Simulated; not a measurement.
This log comes from an electronic-structure code, run on SnS (Cmcm) from a database of computed structures. The geometry is the r2SCAN+rVV10 minimum.

The cell given to it:
```
Sn S
1.0
     2.03029   -5.78955    0.00000
     2.03029    5.78955    0.00000
     0.00000    0.00000    4.06461
Sn S
2 2
Cartesian
  2.0303 -4.3393 3.0485
  2.0303 4.3393 1.0162
  2.0303 -1.7651 3.0485
  2.0303 1.7651 1.0162
```

Output, abridged:
```
Pseudopotential: Sn, paw, valence charge 14, recommended cutoff 500 eV (meta_gga)
Pseudopotential: S, paw, valence charge 6, recommended cutoff 500 eV (meta_gga)
Functional definition: r2SCAN
Crystal: 4 atoms, lattice volume = 95.554 Å³
Basis set: ecut = 500 eV, 2461 PW (Γ)
Bands: 24, of which v1, the nominal top of the filled ones, is band 20 counted from 1 (19 counted from 0)
Symmetry: 8 space group operations
Space group: Cmcm (ITA 63)
k-points: 52 of 216
preconditioner: auto → Resta (q_TF=auto, 2.360 Å⁻¹)  ε∞=3.0  [insulator: Δε(μ)=0.488 eV  ℏωp=24.0 eV]
Free energy (F): -13890.737955 eV
Fermi energy:    8.455153 eV
--- G₀W₀: contour deformation, 7 samples at zero and on the imaginary axis and 1 off it, 216 q-points, 155 empty bands' worth ---
    ik  band        ε_KS         Σx   Σc(E_QP)       V_xc       Z   E_QP_lin       E_QP  E_QP is
     0    19      6.1665   -17.4803     2.5685   -14.9200  0.7250     6.1747     6.1747  root
     0    20      7.8103   -16.9318     1.6204   -15.2575  0.7494     7.7563     7.7564  root
     0    21     12.2946    -5.6193    -4.1041    -9.6507  0.7782    12.2220    12.2219  root
     0    22     12.8443    -8.2062    -4.4760   -12.8785  0.7365    13.0414    13.0405  root
     3    19      8.0157   -16.3586     1.0469   -15.2545  0.7627     7.9584     7.9584  root
     3    20      8.0157   -16.3586     1.0469   -15.2545  0.7627     7.9584     7.9584  root
     3    21      9.8241    -8.4785    -3.2835   -11.8573  0.7815     9.9195     9.9194  root
     3    22      9.8241    -8.4785    -3.2835   -11.8573  0.7815     9.9195     9.9194  root
     5    19      7.3564   -17.4979     1.8180   -15.6780  0.7466     7.3544     7.3544  root
     5    20      7.7892   -16.3805     1.2860   -15.0142  0.7552     7.7089     7.7090  root
     5    21     10.7745    -8.2233    -3.6946   -12.0690  0.7755    10.9260    10.9256  root
     5    22     11.2648    -8.5815    -3.7352   -12.5007  0.7651    11.4494    11.4487  root
     6    19      6.8953   -16.2754     1.6045   -14.5905  0.7482     6.8148     6.8150  root
     6    20      7.6528   -16.2987     1.2638   -14.9624  0.7578     7.5801     7.5802  root
     6    21     10.2213    -8.4869    -3.4548   -12.0953  0.7790    10.3753    10.3749  root
     6    22     10.8996    -9.0408    -3.5522   -12.7897  0.7694    11.0970    11.0962  root
    12    19      7.4643   -15.8077     1.3002   -14.4443  0.7561     7.4012     7.4013  root
    12    20      8.4252   -15.5144     0.3790   -15.0454  0.7724     8.3352     8.3353  root
    12    21     10.0876    -8.5155    -3.2396   -11.8769  0.7792    10.2096    10.2093  root
    12    22     10.1574    -8.5921    -3.3035   -12.1015  0.7807    10.3639    10.3632  root
    15    19      6.2661   -16.9165     2.2011   -14.6233  0.7342     6.1739     6.1742  root
    15    20      6.2661   -16.9165     2.2011   -14.6233  0.7342     6.1739     6.1742  root
    15    21     11.3085    -7.8160    -3.7918   -11.7264  0.7722    11.4274    11.4271  root
    15    22     11.3085    -7.8160    -3.7918   -11.7264  0.7722    11.4274    11.4271  root
    16    19      7.7537   -15.6735     1.0036   -14.5692  0.7594     7.6528     7.6530  root
    16    20      7.9416   -17.1875     1.4486   -15.7469  0.7547     7.9496     7.9496  root
    16    21      9.6435    -8.2401    -3.3981   -11.6895  0.7861     9.6948     9.6948  root
    16    22     11.2839    -8.8667    -3.6631   -12.7615  0.7634    11.5169    11.5156  root
    20    19      7.3779   -15.3720     1.2414   -14.0498  0.7559     7.2969     7.2971  root
    20    20      8.3679   -15.0297     0.2894   -14.6467  0.7730     8.2743     8.2744  root
    20    21     10.1112    -9.1087    -3.2180   -12.4318  0.7799    10.2165    10.2163  root
    20    22     10.1271    -8.5259    -3.3051   -12.0326  0.7813    10.3294    10.3287  root
    21    19      7.1565   -15.5258     1.1192   -14.2993  0.7582     7.0490     7.0493  root
    21    20      7.2006   -16.3602     1.5814   -14.7222  0.7506     7.1440     7.1441  root
    21    21     10.0315    -8.7244    -3.3985   -12.2517  0.7817    10.1605    10.1602  root
    21    22     10.6952    -8.7061    -3.5325   -12.4051  0.7730    10.8621    10.8616  root
  […]
```

The points are ik 0 = (0, 0, 0) (Γ), ik 3 = (0, 0, -1/2), ik 5 = (0, 1/6, 1/6), ik 6 = (0, 1/6, 1/3), ik 12 = (0, -1/2, 0), ik 15 = (0, -1/2, -1/2), ik 16 = (1/6, 1/6, 0), ik 20 = (1/6, 1/3, 0), ik 21 = (1/6, 1/3, 1/6), ik 24 = (1/6, -1/2, 0), ik 29 = (1/6, -1/3, 1/6), ik 36 = (1/3, 1/3, 0); band 20 is the last filled one.

**Question.** Which of these blocks stood in the input: relax, gw, phonons, dielectric, magnetization (spin_orbit)?

**Answer.** gw. The quasiparticle table needs the gw block.

**Question.** Which k mesh was typed?

**Answer.** 6×6×6, Γ-centred.

**Question.** How were the bands filled?

**Answer.** Fixed occupations.

Wall time 4.1 min on 1 × NVIDIA H100 80GB HBM3 with 4 threads of AMD EPYC 7R13 Processor (Zen 3) (shared host), load about 2.2 per core; peak host memory 2.2 GiB.

Calculated for a static, non-magnetic cell.

For so narrow a gap this mesh doesn't settle the screening, and the bands and cutoff are finite.
